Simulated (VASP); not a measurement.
MnSe under changes of volume

One of the cells (16.519 Å³/atom); the others are scaled copies at fixed shape and fractional positions:

```
CELL_PARAMETERS angstrom
0.00000 2.54679 2.54679
2.54679 0.00000 2.54679
2.54679 2.54679 0.00000
ATOMIC_POSITIONS crystal
Se 0.50000 0.50000 0.50000
Mn 0.00000 0.00000 0.00000
```

The cell is a database's computed one.

* Program: VASP 6.6.1
* Functional: LDA
* Potentials or basis: VASP PAW LDA potentials, release 64 (Se, Mn_pv)
* Cutoff: 520 eV
* k mesh: 8 × 8 × 8
* Occupations: fermi-dirac, width 0.05 eV
* Spin: collinear spin, ferromagnetic start
* Starting moments: [0.0, 4.0] μB

```tsv
volume (Å³/atom)	energy over the lowest point (meV/atom)	pressure (GPa)	moment (μB per cell)
15.858	4.17	2.3	3.57
16.188	?	?	?
16.519	0.00	-0.1	3.83
16.849	0.92	-1.7	3.89
17.180	5.98	-3.4	3.91
```

What does the run at 16.188 Å³/atom give?

Energy over the lowest point 1.61 meV/atom; pressure 0.9 GPa; moment 3.69 μB per cell.

Worked out: A Birch-Murnaghan fit of order 2 (a polynomial in V^(-2/3)) to the other rows has its minimum at 16.45 Å³/atom with B0 = V·E''(V) = 66 GPa. It gives 0.43 meV/atom at 16.188 Å³/atom, against the run's 1.61, and -dE/dV = 1.1 GPa, against 0.9. A parabola through the other rows of the moment, of slope 0.392 μB per Å³/atom there, gives 3.72 μB, against the run's 3.69.

Energies are extrapolated to zero smearing.

Caveats: a cell with one magnetic atom can't hold antiferromagnetic order, which such compounds often take.

Time and hardware: 4 timed runs behind this (LDA equation of state; inputs of 2 atoms) needed 15 to 18 s of wall time each, on one MPI rank of Intel Xeon Platinum 8488C (Sapphire Rapids). Launch command: `mpirun -np 1 vasp_std > vasp.out`. The hosts were shared with other jobs, which can slow a run.
